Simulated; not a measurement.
Ba₂LaNbO₆, a database entry at a rescaled volume

```
Ba La Nb O
1.0
     1.73831    3.01583    4.89480
     1.73831   -3.01583    4.89480
     3.47678    0.00000   -4.89480
Ba La Nb O
2 1 1 6
Direct
  0.25240 0.25240 0.75460
  0.74760 0.74760 0.24540
  0.00000 0.00000 0.00000
  0.50000 0.50000 0.50000
  0.28100 0.28100 0.35600
  0.71900 0.71900 0.64400
  0.27400 0.75800 0.73230
  0.24200 0.72600 0.26770
  0.72600 0.24200 0.26770
  0.75800 0.27400 0.73230
```

The numbers come from plane-wave PAW DFT: PBEsol, spin-orbit coupling, 420 eV, 4×4×4 Γ-centred k points, fermi-dirac occupations (width 0.1 eV). Nothing was relaxed.

The state carries no moments; the state need not be the lowest.

(1) Which element gives electrons and which takes them?

(2) Metal or insulator? Give the gap.

(3) Is the cell too large or too small?

(4) What is the formation energy?

(5) Which orbitals make up the band edges?

Origin: a database entry at a rescaled volume. Caveats: forces this large suggest misplaced atoms in the database entry; atoms or cell far from equilibrium; f levels without a U or exact exchange are poorly placed.

## Answers

(1) Bader charges in e: Ba +1.52, La +1.98, Nb +2.75, O -1.30. In the mean Nb gives up most and O takes most.

(2) The gap is 3.00 eV, direct at the points sampled. A semilocal functional usually gives too small a gap.

(3) The pressure is 7.3 GPa (compression positive), so with the atoms held at these fractions the cell would first expand; the forces are large, so a full relaxation may end otherwise. The principal stresses 5.4, 6.7, 9.9 GPa differ, so its shape would change too.

(4) -3.01 eV an atom against the elements' usual phases (free molecules for gases, crystals otherwise, with no correction for O₂ or N₂), so it is bound against them; other compounds may still compete. Relaxing would lower it.

(5) Within 0.7 eV of the edges, the states project mainly on O p (91 %) below the gap and on Nb d (51 %) and La d (24 %) above it.

Run time: the run behind this (10 atoms in its input) took 58 s of wall time on 4 threads (processor not recorded). The program was a development build.
